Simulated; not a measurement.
Two runs on YTe

The cell is COD entry 9008769, as deposited and not checked against the literature; nothing was relaxed.

First run: DFT, PBE, PAW with the program's default frozen-core files, scalar-relativistic.

Command: `dft run input.yaml --threads 1 --pin off --max-ram 2048MiB --backend cpu --events-out ev --progress --plain --runs-dir out` The run took about 20 s on 1 thread of a shared machine.

```yaml
crystal:
  lattice:
    - [0.0, 3.0475, 3.0475]
    - [3.0475, 0.0, 3.0475]
    - [3.0475, 3.0475, 0.0]
  atoms:
    - { symbol: "Y", position: [0.0, 0.0, 0.0] }
    - { symbol: Te, position: [0.5, 0.5, 0.5] }
kpoints:
  mp_grid: { grid: [12, 12, 12] }
  band_path:
    path:
      - [0.0, 0.0, 0.0]
      - [0.5, 0.0, 0.5]
      - [0.625, 0.25, 0.625]
      - [0.375, 0.375, 0.75]
      - [0.0, 0.0, 0.0]
      - [0.5, 0.5, 0.5]
      - [0.5, 0.25, 0.75]
      - [0.5, 0.0, 0.5]
    npoints: 14
scf:
  occupations: { method: fermi_dirac, width: 0.05 }
hamiltonian:
  xc: pbe
  pseudopotentials: { kind: paw }
output:
  forces: true
  stress: true
  eigenvalues: true
  efg: { contact_densities: true }
  populations: true
  bader: true
  dos: { projected: true, de: 0.2, e_range: [-14, 8] }
  write_density: true
  write_potential: true
  elf: true
  volumetric_format: npy
```

Result: converged; pressure 2.41 GPa; 6 SCF iterations.

Spin polarisation is left out, and whether a magnetic state lies lower isn't shown here.

No spin–orbit coupling, which matters for the heavy atoms here.

The input is then changed:

```diff
@@ -21,5 +21,5 @@
     npoints: 14
 scf:
-  occupations: { method: fermi_dirac, width: 0.05 }
+  occupations: { method: methfessel_paxton, width: 0.2 }
 hamiltonian:
   xc: pbe
@@ -31,6 +31,4 @@
   efg: { contact_densities: true }
   populations: true
-  bader: true
-  dos: { projected: true, de: 0.2, e_range: [-14, 8] }
   write_density: true
   write_potential: true
```

(1) Predict the outcome of the changed run.

Answers

(1) It converged; energy at zero smearing +0.3 meV/atom from the first run; pressure 2.39 GPa; 6 SCF iterations.
